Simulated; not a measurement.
**CaMg under changes of volume**

One of the cells (32.459 Å³/atom); the others are scaled copies at fixed shape and fractional positions:

```xyz
4
Lattice="3.6367 0.0000 0.0000 -1.8183 3.1495 0.0000 0.0000 0.0000 11.3356" Properties=species:S:1:pos:R:3 pbc="T T T"
Ca    0.0000    2.0996    4.0466
Ca    1.8183    1.0498    7.2890
Mg    1.8183    1.0498    1.2757
Mg    0.0000    2.0996   10.0599
```

The cell comes from a database or a generator and needn't be the stable form of this composition.

- Program: an electronic-structure code
- Functional: PBE
- Potentials or basis: built-in PAW
- Cutoff: 420 eV (not typed: the program's choice for these potentials)
- k mesh: 8 × 8 × 3
- Occupations: fermi-dirac, width 0.05 eV
- Spin: no spin polarisation

```csv
volume (Å³/atom),energy over the lowest point (meV/atom),pressure (GPa),largest force (eV/Å)
30.511,11.46,1.8,0.123
31.160,5.54,1.2,0.115
31.809,1.78,0.7,0.106
32.459,0.00,0.2,0.099
33.108,0.02,-0.2,0.092
33.757,1.68,-0.6,0.085
34.406,?,?,?
```

What does the run at 34.406 Å³/atom give?

Energy over the lowest point 4.85 meV/atom; pressure -1.0 GPa; largest force 0.079 eV/Å.

Worked out: A Birch-Murnaghan fit of order 3 (a polynomial in V^(-2/3)) to the other rows has its minimum at 32.77 Å³/atom with B0 = V·E''(V) = 21 GPa and B' = 3.7 at fixed shape and positions, which overstates the stiffness. It gives 4.84 meV/atom at 34.406 Å³/atom, against the run's 4.85, and -dE/dV = -1.0 GPa, against -1.0.

Energies are extrapolated to zero smearing.

Run times: 7 timed runs behind this (PBE single point; inputs of 4 atoms) took 1.8 to 2.7 s of wall time each (median 2 s), on 2 threads of Arm Neoverse V1. Launch command: `dft run input.yaml --threads 2 --pin off --max-ram 5120MiB --backend cpu --events-out ev --progress --plain --runs-dir out`. The hosts were shared, so the times are rough. The program was a development build.
